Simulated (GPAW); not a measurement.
Set up this calculation in GPAW 26.7.0, as an ASE script.

* Task: band structure
* Functional: LDA
* Potentials or basis: the program's PAW data sets (release 1.2.1) made for this functional
* Cutoff: 800 eV
* Basis: pw
* k mesh: 7 × 7 × 7
* Occupations: fermi-dirac, width 0.05 eV
* Spin: no spin polarisation
* Maxiter: 150
* Band path: GXYSGZS1NPY1Z,XP
* Band points: 60

The system is SrC2.

```
Sr C
1.0
    -2.05715    2.05715    3.38300
     2.05715   -2.05715    3.38300
     2.05715    2.05715   -3.38300
Sr C
1 2
Cartesian
  0.0000 0.0000 0.0000
  0.0000 0.0000 3.9784
  0.0000 0.0000 2.7876
```

One way to write it, as run:

run.py

```python
from ase import Atoms
from ase.dft.bandgap import bandgap
from ase.io import write
from ase.units import GPa
from gpaw import GPAW, PW

atoms = Atoms(['Sr', 'C', 'C'],
              cell=[[-2.05715, 2.05715, 3.383],
                    [2.05715, -2.05715, 3.383],
                    [2.05715, 2.05715, -3.383]],
              scaled_positions=[[0.0, 0.0, 0.0],
                                [0.588, 0.588, 0.0],
                                [0.412, 0.412, 0.0]],
              pbc=True)

calc = GPAW(mode=PW(800),
            xc='LDA',
            kpts={'size': (7, 7, 7), 'gamma': True},
            occupations={'name': 'fermi-dirac', 'width': 0.05},
            nbands=19,
            convergence={'density': 1e-05, 'energy': 1e-05},
            maxiter=150,
            txt='gpaw.txt')
atoms.calc = calc
energy = atoms.get_potential_energy()
forces = atoms.get_forces()
stress = atoms.get_stress()
calc.write('gs.gpw')
write('result.traj', atoms)
print(f'Energy: {energy:.6f} eV')
print('Forces (eV/A):')
print(forces.round(4))
print('Stress (GPa):', (stress / GPa).round(3))
print('Fermi level:', round(calc.get_fermi_level(), 4), 'eV')
print(f'Gap: {bandgap(calc)[0]:.4f} eV, direct: {bandgap(calc, direct=True)[0]:.4f} eV')

path = atoms.cell.bandpath('GXYSGZS1NPY1Z,XP', npoints=60, eps=1e-4)
bs_calc = calc.fixed_density(kpts=path, symmetry='off', nbands=31,
                             convergence={'bands': 'CBM+6.0', 'eigenstates': 1e-6}, txt='bands.txt')
bs = bs_calc.band_structure()
bs.write('bs.json')
print(f'Gap on the path: {bandgap(bs_calc)[0]:.4f} eV')
```

Potentials or basis: the program's PAW data sets (release 1.2.1) made for this functional, pw.

Run with:

```console
$ OMP_NUM_THREADS=1 python run.py
```

Results of the run:

The pressure is 2.7 GPa and the largest force is 6.103 eV/Å. The band gap on the k mesh is 1.85 eV, indirect (least direct gap 2.64 eV) and the band gap along the path is 1.78 eV, indirect (least direct gap 2.53 eV).

Caveat: forces of over 1 eV/Å show positions far from the minimum, so gaps and moduli don't describe the material at rest.

It took 98 s on 1 thread of Arm Neoverse V2 (shared host), peak memory 0.37 GiB.
